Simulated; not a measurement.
LiPb: pressure and energy less free atoms against volume scale

All results are calculated. Periodic Kohn-Sham DFT of a crystal at fixed atoms, scaled to volume_scale times the given cell; pressure positive in compression, energy less spherical unpolarised free atoms, largest_vzz the field gradient of largest size among the nuclei.

The cell before it is scaled or strained (space group Pm-3m, No. 221):
```
cell vectors (Å)
   3.5220     0.0000     0.0000
   0.0000     3.5220     0.0000
   0.0000     0.0000     3.5220
atoms (fractions of the cell vectors)
Li  0.50000  0.50000  0.50000
Pb  0.00000  0.00000  0.00000
```

Settings of every row: method all-electron LAPW; functional PBE; relativity scalar; k mesh 10x10x10; filling fermi-dirac; smearing width 0.03 eV; basis error target 0.5 meV/atom; nucleus gaussian.

Atom start moment: 0 on all atoms.

Limits: no spin-orbit coupling on heavy atoms.

```
row  volume scale  V (Å³/atom)  pressure (GPa)  energy less free atoms (eV/atom)
  1        0.9405       20.545               ?                                 ?
  2          0.98       21.407           2.183                            -2.999
  3             1       21.844           1.365                           -3.0038
  4          1.02       22.281           0.632                           -3.0065
  5          1.06       23.155          -0.602                           -3.0064
```

Question: what pressure and energy less free atoms should row 1 give?

Worked fit of pressure. Take u = (V_r/V)^(2/3) − 1 with V_r = 22.062 Å³ an atom, which is twice the finite (Eulerian) strain; such expansions in the strain, on which the Birch-Murnaghan equation of state is built, carry the rest volume and the bulk modulus. The shown rows have u = 0.0203, 0.00664, -0.00656, -0.03172. Least squares give pressure = 0.989 + 55.446 × u + 166.67 × u² GPa; a straight line predicts inner rows, each left out in turn, worse (root mean square 0.071 against 0.0011 GPa). All shown rows lie on it to the printed digit. The pressure vanishes at u = -0.0189, or V = 22.7 Å³ an atom, and there the bulk modulus at fixed shape and fractions is B = −V dP/dV = (2/3)(1 + u) dP/du = 32.1 GPa. The withheld row has u = 0.04864, so the fit gives 0.989 + 55.446 × (0.04864) + 166.67 × (0.04864)² = 4.080 GPa.

The calculation gave 4.085 GPa. The fit lies 0.005 GPa (0.11 % of the column's range) below it; its largest miss of a shown row is 0.000 GPa. This row lies beyond the range of the fit.

Worked fit of energy less free atoms. Take u = (V_r/V)^(2/3) − 1 with V_r = 22.062 Å³ an atom, which is twice the finite (Eulerian) strain; such expansions in the strain, on which the Birch-Murnaghan equation of state is built, carry the rest volume and the bulk modulus. The shown rows have u = 0.0203, 0.00664, -0.00656, -0.03172. Least squares give energy less free atoms = −3.0054 + 0.2044 × u + 5.446 × u² eV/atom; a straight line predicts inner rows, each left out in turn, worse (root mean square 0.0023 against 4.8e-06 eV/atom). All shown rows lie on it to the printed digit. Its lowest point lies at u = -0.0188, or V = 22.7 Å³ an atom, and the curvature there gives the bulk modulus at fixed shape and fractions, B = (4/9)(1 + u)² E″(u)/V = 32.9 GPa. The withheld row has u = 0.04864, so the fit gives −3.0054 + 0.2044 × (0.04864) + 5.446 × (0.04864)² = -2.9826 eV/atom.

The calculation gave -2.9823 eV/atom. The fit lies 0.0003 eV/atom (1.2 % of the column's range) below it; its largest miss of a shown row is 0.0000 eV/atom. This row lies beyond the range of the fit.

Time and hardware: 5 timed runs behind this (inputs of 2 atoms) took 8 to 16 s of wall time each (median 8 s), on one thread (processor not recorded). Launch command: `dft run input.yaml --threads 1 --pin off --max-ram 2048MiB --backend cpu --events-out ev --progress --plain --runs-dir out`. The program was a development build.
